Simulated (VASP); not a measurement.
# BaO (P6_3/mmc) in VASP: notebook

One crystal, BaO, is run at these levels: r2SCAN; tasks: single point.

Everything below comes from runs of VASP 6.6.1. Logs are shortened: lines on timing, memory, paths and dates and some standing lists are left out, and cuts for length are marked.

### 1 Starting point

The structure is hexagonal, space group P6_3/mmc (No. 194). Conventional cell: a = 3.787 Å, b = 3.787 Å, c = 6.617 Å, α = 90.00°, β = 90.00°, γ = 120.00°. Ba (site symmetry -6m2) has 6 O at 2.74 Å as nearest neighbours. O (site symmetry -3m) is surrounded by 6 Ba at 2.74 Å.

The cell comes from a database or a generator and needn't be the stable form of this composition.

### 2 Single point, r2SCAN

POSCAR

```
BaO
1.0
    3.7867539626      0.0000000000      0.0000000000
   -1.8933769813      3.2794251295      0.0000000000
    0.0000000000      0.0000000000      6.6167330224
Ba O
2 2
Direct
    0.3333333333      0.6666666667      0.2500000000
    0.6666666667      0.3333333333      0.7500000000
    0.0000000000      0.0000000000      0.5000000000
    0.0000000000      0.0000000000      0.0000000000
```

INCAR.step1

```
SYSTEM = BaO
  ALGO = Normal
  EDIFF = 1E-4
  ENCUT = 520
  GGA = PE
  ISMEAR = -5
  LASPH = .True.
  LCHARG = .False.
  LREAL = .False.
  LWAVE = .True.
  NELM = 60
  PREC = Accurate
  SIGMA = 0.02
```

INCAR.step2

```
SYSTEM = BaO
  ALGO = Normal
  EDIFF = 1E-6
  ENCUT = 520
  ISIF = 2
  ISMEAR = 0
  ISTART = 1
  LASPH = .True.
  LCHARG = .False.
  LMIXTAU = .True.
  LORBIT = 11
  LREAL = .False.
  LWAVE = .False.
  METAGGA = R2SCAN
  NELM = 60
  PREC = Accurate
  SIGMA = 0.02
```

KPOINTS

```
k-points
0
Gamma
  9 9 4
  0 0 0
```

Potentials or basis: VASP PAW PBE potentials, release 64 (Ba_sv, O).

The run is started by

```bash
cat potpaw_PBE.64/Ba_sv/POTCAR potpaw_PBE.64/O/POTCAR > POTCAR
cp INCAR.step1 INCAR
mpirun -np 1 vasp_std > vasp.out
cp INCAR.step2 INCAR
mpirun -np 1 vasp_std > vasp.out
```

OUTCAR:

```text
SYSTEM = BaO
   EDIFF = 1E-6
   ENCUT = 520
   ISIF = 2
   ISMEAR = 0
   ISTART = 1
   LASPH = .True.
   LORBIT = 11
   LREAL = .False.
   METAGGA = R2SCAN
   NELM = 60
   PREC = Accurate

 ion  position               nearest neighbor table
   1  0.333  0.667  0.250-   3 2.74   4 2.74   3 2.74   4 2.74   3 2.74   4 2.74   2 3.97   2 3.97
                             2 3.97   2 3.97   2 3.97   2 3.97
   2  0.667  0.333  0.750-   3 2.74   4 2.74   3 2.74   4 2.74   3 2.74   4 2.74   1 3.97   1 3.97
                             1 3.97   1 3.97   1 3.97   1 3.97
   3  0.000  0.000  0.500-   1 2.74   2 2.74   2 2.74   1 2.74   2 2.74   1 2.74
   4  0.000  0.000  0.000-   1 2.74   2 2.74   2 2.74   1 2.74   2 2.74   1 2.74

  LATTYP: Found a hexagonal cell.
 ALAT       =     3.7867539626
 C/A-ratio  =     1.7473363962

  Lattice vectors:

 A1 = (   3.7867539626,   0.0000000000,   0.0000000000)
 A2 = (  -1.8933769813,   3.2794251295,   0.0000000000)
 A3 = (   0.0000000000,   0.0000000000,   6.6167330224)

Analysis of symmetry for initial positions (statically):
=====================================================================
 Subroutine PRICEL returns:
 Original cell was already a primitive cell.

 Routine SETGRP: Setting up the symmetry group for a
 hexagonal supercell.

 Subroutine GETGRP returns: Found 24 space group operations
 (whereof 12 operations were pure point group operations)
 out of a pool of 24 trial point group operations.

The static configuration has the point symmetry D_3d.
 The point group associated with its full space group is D_6h.

Analysis of symmetry for dynamics (positions and initial velocities):
=====================================================================
 Subroutine PRICEL returns:
 Original cell was already a primitive cell.

 Routine SETGRP: Setting up the symmetry group for a
 hexagonal supercell.

 Subroutine GETGRP returns: Found 24 space group operations
 (whereof 12 operations were pure point group operations)
 out of a pool of 24 trial point group operations.

The dynamic configuration has the point symmetry D_3d.
 The point group associated with its full space group is D_6h.

 Subroutine INISYM returns: Found 24 space group operations
 (whereof 12 operations are pure point group operations),
 and found     1 'primitive' translations

----------------------------------------------------------------------------------------

                                     Primitive cell

  volume of cell :      82.1691
[... 103 lines left out ...]
   PSTRESS=    0.0 pullay stress
   NELECT =      32.0000    total number of electrons
   NUPDOWN=      -1.0000    fix difference up-down
   EMIN   =  10.00;   EMAX   =-10.00  energy-range for DOS
   EFERMI =   0.00;   METHOD = LEGACY
   ISMEAR =     0;   SIGMA  =   0.02  broadening in eV -4-tet -1-fermi 0-gaus
   EFERMI_NEDOS =   21; number of points for ismear=-14 and -15
   IALGO  =     38    algorithm
   IMIX   =      4    mixing-type and parameters
     AMIX     =   0.40;   BMIX     =  1.00
     AMIX_MAG =   1.60;   BMIX_MAG =  1.00
  volume/ion in A,a.u.               =      20.54       138.63
  Fermi-wavevector in a.u.,A,eV,Ry     =   1.195516  2.259197 19.446239  1.429258
  Thomas-Fermi vector in A             =   2.331479
   LORBIT       =     11    0 simple, 1 ext, 2 COOP (PROOUT), +10 PAW based schemes
   METAGGA = R2SCAN    functional components
   LHFCALC =     F    Hartree Fock is set to
   AEXX    =    0.0000 exact exchange contribution
   IVDW    =     0    specifies the selected vdW correction
   LEPSILON=     F    determine dielectric tensor
   LRPA    =     F    only Hartree local field effects (RPA)
 non-spin polarized calculation
 Gauss-broadening in eV      SIGMA  =   0.02
  energy-cutoff  :      520.00
  volume of cell :       82.17
 maximum number of plane-waves:      2227
   NGX = 15   NGY = 15   NGZ = 25

 number of electron      32.0000005 magnetization

 Free energy of the ion-electron system (eV)
  ---------------------------------------------------
  ext. energy  EPLUGINS =         0.00000000
  ---------------------------------------------------
  free energy    TOTEN  =       -75.56810403 eV

  energy without entropy =      -75.56810403  energy(sigma->0) =      -75.56810403

 E-fermi :   2.0402     XC(G=0): -10.3379

 val. band max:        1.9154912476   @ k =   0.0000   0.0000   0.0000
 cond. band min:       4.7222723241   @ k =   0.4444   0.0000   0.0000
 fundamental gap:      2.8067810765
 Fermi energy:         2.0401609279

 k-point     1 :       0.0000    0.0000    0.0000
  band No.  band energies     occupation
      1     -24.8609      2.00000
      2     -24.6089      2.00000
      3     -14.9286      2.00000
      4     -14.1783      2.00000
      5      -8.9231      2.00000
      6      -8.8966      2.00000
[... 541 lines left out ...]
     19       8.5457      0.00000
     20       8.5457      0.00000

 [... further k-points ...]

------------------------ aborting loop because EDIFF is reached ----------------------------------------

  FORCE on cell =-STRESS in cart. coord.  units (eV):
  Direction    XX          YY          ZZ          XY          YZ          ZX
  --------------------------------------------------------------------------------------
  -------------------------------------------------------------------------------------
  Total        0.9429911      0.9429911      0.8886656      0.0000000      0.0000000      0.0000000
  in kB       18.3869529     18.3869529     17.3276849      0.0000000      0.0000000      0.0000000
  external PRESSURE =      18.0338636 kB  Pullay stress =       0.0000000 kB

 VOLUME and BASIS-vectors are now :
 -----------------------------------------------------------------------------
  energy-cutoff  :      520.00
  volume of cell :       82.17
      direct lattice vectors                 reciprocal lattice vectors
     3.786753963  0.000000000  0.000000000     0.264078419  0.152465746  0.000000000
    -1.893376981  3.279425129  0.000000000     0.000000000  0.304931493  0.000000000
     0.000000000  0.000000000  6.616733022     0.000000000  0.000000000  0.151131986

 POSITION                                       TOTAL-FORCE (eV/Angst)
 -----------------------------------------------------------------------------------
     -0.00000      2.18628      1.65418        -0.000000      0.000000     -0.000000
      1.89338      1.09314      4.96255        -0.000000     -0.000000      0.000000
      0.00000      0.00000      3.30837         0.000000     -0.000000      0.000000
      0.00000      0.00000      0.00000         0.000000     -0.000000      0.000000
 -----------------------------------------------------------------------------------
    total drift:                               -0.000000      0.000000     -0.000000

  FREE ENERGIE OF THE ION-ELECTRON SYSTEM (eV)
  ---------------------------------------------------
  free  energy   TOTEN  =       -75.5681040342 eV

  energy  without entropy=      -75.5681040342  energy(sigma->0) =      -75.56810403

 total charge

# of ion       s       p       d       tot
------------------------------------------
    1        2.027   5.622   0.359   8.008
    2        2.027   5.622   0.359   8.008
    3        1.561   3.417   0.000   4.978
    4        1.561   3.417   0.000   4.978
--------------------------------------------------
tot          7.176  18.079   0.718  25.973
```

OUTCAR.step1:

```text
SYSTEM = BaO
   EDIFF = 1E-4
   ENCUT = 520
   GGA = PE
   ISMEAR = -5
   LASPH = .True.
   LREAL = .False.
   NELM = 60
[... 786 lines left out ...]
      1.89338      1.09314      4.96255         0.000000      0.000000      0.000000
      0.00000      0.00000      3.30837         0.000000      0.000000      0.000000
      0.00000      0.00000      0.00000        -0.000000      0.000000      0.000000
 -----------------------------------------------------------------------------------
    total drift:                               -0.000000      0.000000     -0.000000

  FREE ENERGIE OF THE ION-ELECTRON SYSTEM (eV)
  ---------------------------------------------------
  free  energy   TOTEN  =       -23.4796358008 eV

  energy  without entropy=      -23.4796358008  energy(sigma->0) =      -23.47963580
```

It took 90 s on 1 thread of Intel Xeon 6975P-C (Granite Rapids), shared host; peak memory 0.23 GiB.

What came out:

| Property | Result |
| --- | --- |
| Free energy | -75.5681 eV |
| Pressure | 1.8 GPa |
| Band gap on the k mesh | 2.81 eV, indirect (least direct gap 2.88 eV) |
| Valence electrons inside the program's atomic spheres | Ba 8.01; O 4.98 |

Stress tensor (GPa, compression positive):
```
1.84 0.00 0.00
0.00 1.84 0.00
0.00 0.00 1.73
```

Caveat: the PAW data sets were made with another functional, which shifts forces and pressure a little; spin-orbit coupling is left out, which moves the levels of the heavy elements; an odd mesh through Γ misses points on the zone boundary, where band edges often lie.

[end of part 1 of 2]
